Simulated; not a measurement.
# V2O5, one structure, two calculations

Cell: a computed structure from the Materials Project (it need not be an observed phase), taken as it stands.

```cif
data_V2O5
_symmetry_space_group_name_H-M 'Pmmn:1'
_symmetry_Int_Tables_number 59
_cell_length_a 3.5517
_cell_length_b 11.6044
_cell_length_c 4.2634
_cell_angle_alpha 90.000
_cell_angle_beta 90.000
_cell_angle_gamma 90.000
loop_
_atom_site_label
_atom_site_type_symbol
_atom_site_symmetry_multiplicity
_atom_site_Wyckoff_symbol
_atom_site_fract_x
_atom_site_fract_y
_atom_site_fract_z
V V 4 e 0.0000 0.1483 0.8886
O5 O 2 a 0.0000 0.0000 0.9936
O6 O 4 e 0.0000 0.1467 0.5140
O7 O 4 e 0.5000 0.1819 0.9942
```

One atom of each set is listed.

First run. Method: Kohn–Sham DFT, PBE, plane waves and PAW, scalar-relativistic, 420 eV cutoff, Γ-centred 6×2×5 k-points, Fermi–Dirac smearing 0.02 eV.

| site | V_zz (10²¹ V/m²) | η |
| --- | --- | --- |
| V | 0.76 | 0.68 |
| O5 | -6.07 | 0.01 |
| O6 | -1.00 | 0.70 |
| O7 | -5.20 | 0.71 |

Second run. The same atoms and settings, except that the gradients are read without the response of the frozen cores to their surroundings (frozen_core: stored), which the first run includes.

(1) Given the first result, estimate the second.

Answers

(1) 

| site | V_zz | η | change of V_zz |
| --- | --- | --- | --- |
| V | 0.76 | 0.63 | 0.00 |
| O5 | -6.24 | 0.03 | -0.17 |
| O6 | -0.95 | 0.74 | +0.05 |
| O7 | -5.35 | 0.72 | -0.15 |

The largest change of V_zz is on O5, from -6.07 to -6.24. In per cent, |V_zz| changes by +1 on V, -5 to +3 on O (all sites that start above 0.5).

The largest force is 0.5 eV/Å, so the atoms aren't at the calculated equilibrium and relaxing them would move these values.

Run times: two timed runs behind this (inputs of 14 atoms) took 17 s of wall time each, on one thread of Intel Xeon Platinum 8488C (Sapphire Rapids). Launch command: `dft run input.yaml --threads 1 --pin off --max-ram 2560MiB --backend cpu --events-out ev --progress --plain --runs-dir out`. The hosts were shared with other jobs. The program was a development build.
